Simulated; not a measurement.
**CaMg: strain energy, fitted**

CaMg, Pm-3m, a = 3.966 Å. The structure is a Materials Project entry; whether it is the stable form wasn't checked. The program: PBE, PAW, 420 eV, Γ-centred 10×10×10 mesh on 2 atoms, Gaussian smearing 0.10 eV; no spin polarisation. Series: shear of c along a, cell held, atoms fixed by symmetry; x is the strain in per cent (engineering shear). y is the free energy over the unstrained cell, V0 = 31.194 Å³/atom. Symmetry makes y even in x.

| x (%) | y (meV/atom) |
| --- | --- |
| 0.0 | 0.00 |
| 1.0 | 0.26 |
| 2.0 | 1.05 |
| 3.0 | 2.35 |
| 4.0 | 4.14 |
| 6.0 | ? |

Task: Fit y = c2 x² + c4 x⁴ to the other rows, turn c2 into a modulus, and predict the missing energy.

Result: Least squares on the rows shown. y = 0.2638 x² − 0.0003174 x⁴. In eV per unit strain² c2 is 2.638; this is the shear stiffness (E = ½ C V0 γ²): 2 × 2.638 × 160.2 / (31.194) = 27 GPa. At x = 6.0 the fit asked for gives 9.09 meV/atom. The run gave 9.13 meV/atom, so the fit is 0.04 meV/atom too low, a small miss on the scale of the series. The form still works here, 50 % of the fitted range beyond its end.

Time and hardware: 6 of the runs behind this (PBE single point; inputs of 2 atoms) took 2.2 to 7.3 s of wall time each (median 6.4 s), on one thread (processor not recorded). The program was a development build.
